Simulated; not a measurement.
# SrGaSnH: how strain makes field gradients

```
CELL_PARAMETERS angstrom
4.48290 0.00000 0.00000
-2.24145 3.88231 0.00000
0.00000 0.00000 5.19120
ATOMIC_POSITIONS crystal
Sr 0.00000 0.00000 0.00000
Ga 0.66667 0.33333 0.60060
Sn 0.33333 0.66667 0.45210
H 0.66667 0.33333 0.93660
```

Atoms are numbered in the order listed.

The geometry is COD entry 4124022, unchecked; take it as a test cell.

The calculation used DFT, LDA, all-electron PAW with datasets made for the crystal, scalar-relativistic.

Numerical set-up: a Γ-centred 7×7×5 k mesh, Fermi–Dirac smearing of 0.03 eV, cutoff 360 eV (chosen by the program for this cell), no spin polarisation.

The strain is applied along the Cartesian axes of the cell as listed (the other components stay zero). Fractional coordinates are held (clamped ions).

The columns are Cartesian components of the electric field gradient at the nuclei, in 10²¹ V/m².

Spin–orbit coupling is left out, which moves gradients at and beside heavy atoms by some per cent and at worst by a factor of two.

Only quantities that a quadratic follows smoothly over the whole series are listed; rougher ones are left out.

| εxx = εyy | Vzz at Sr1 | Vzz at Ga2 | Vzz at Sn3 |
| --- | --- | --- | --- |
| -0.0200 | 2.82 | 4.45 | -9.00 |
| 0.0000 | 2.60 | 3.11 | -10.59 |
| 0.0100 | 2.50 | 2.46 | -11.28 |
| 0.0200 | 2.40 | 1.83 | -11.92 |

**Question.** Fit the series and give the gradient–strain slopes.

**Answer.** Least-squares fits y = p0 + p1 x + p2 x² to the rows give Vzz at Sr1: p1 = -10.5, p2 = 23; Vzz at Ga2: p1 = -65.5, p2 = 77; Vzz at Sn3: p1 = -72.9, p2 = 320. The slopes p1 are in 10²¹ V/m² per unit strain, for clamped ions.

**Question.** One run, at εxx = εyy = -0.0100, is withheld. Predict its row.

**Answer.** The fits give 2.71, 3.77, -9.83; the run gave 2.71, 3.77, -9.82.

Timing: 5 timed runs behind this (inputs of 4 atoms) needed 14 to 30 s of wall time each (median 18 s), on one thread of Intel Xeon 6975P-C (Granite Rapids). Launch command: `dft run input.yaml --threads 1 --pin off --max-ram 4096MiB --backend cpu --events-out ev --progress --plain --runs-dir out`. The hosts were shared with other jobs. The program was a development build.
